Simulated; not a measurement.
# Convergence of AgI

```
Ag I
1.0
     0.00000    3.03350    3.03350
     3.03350    0.00000    3.03350
     3.03350    3.03350    0.00000
Ag I
1 1
Direct
  0.00000 0.00000 0.00000
  0.50000 0.50000 0.50000
```

Atom numbers follow the list: Ag1, I2.

The cell is COD entry 1509386, as deposited and not checked against the literature; nothing was relaxed.

Spin–orbit coupling is left out, though it moves levels of the heavy atoms by tenths of an eV or more.

Theory: DFT, PBE, PAW with the program's default frozen-core files, scalar-relativistic.

Sampling and basis: a Γ-centred 8×8×8 k mesh, Fermi–Dirac smearing of 0.02 eV, cutoff 420 eV, no spin polarisation. One setting is then changed at a time.

P includes the program's estimate of the Pulay (finite-basis) term, listed apart; without it the pressure would be far more sensitive to the cutoff.

| PAW cutoff (eV) | free energy less the base's (meV/atom) | P (GPa) | Pulay term in P (GPa) | gap on the mesh (eV) |
| --- | --- | --- | --- | --- |
| 420 (base) | 0.0 | 1.75 | 0.04 | 0.603 |
| 150 | 69108 | -14.80 | ? | ? |
| 350 | 3.2 | 1.75 | 0.31 | 0.604 |
| 500 | -1.4 | 1.76 | 0.01 | 0.604 |
| 600 | -1.6 | 1.76 | 0.00 | 0.604 |
| 800 | -1.7 | 1.76 | 0.00 | 0.604 |

Question: Give the missing entry: row "150", column "Pulay term in P (GPa)".

Answer: 1529.37.

Question: What belongs in the row "150", column "gap on the mesh (eV)"?

Answer: 0.968.

Timing: 6 timed runs behind this (inputs of 2 atoms) took 3.9 to 12 s of wall time each (median 6.1 s), on one thread of Arm Neoverse V1 (where recorded). Some hosts were shared, so the times are rough. The program was a development build.
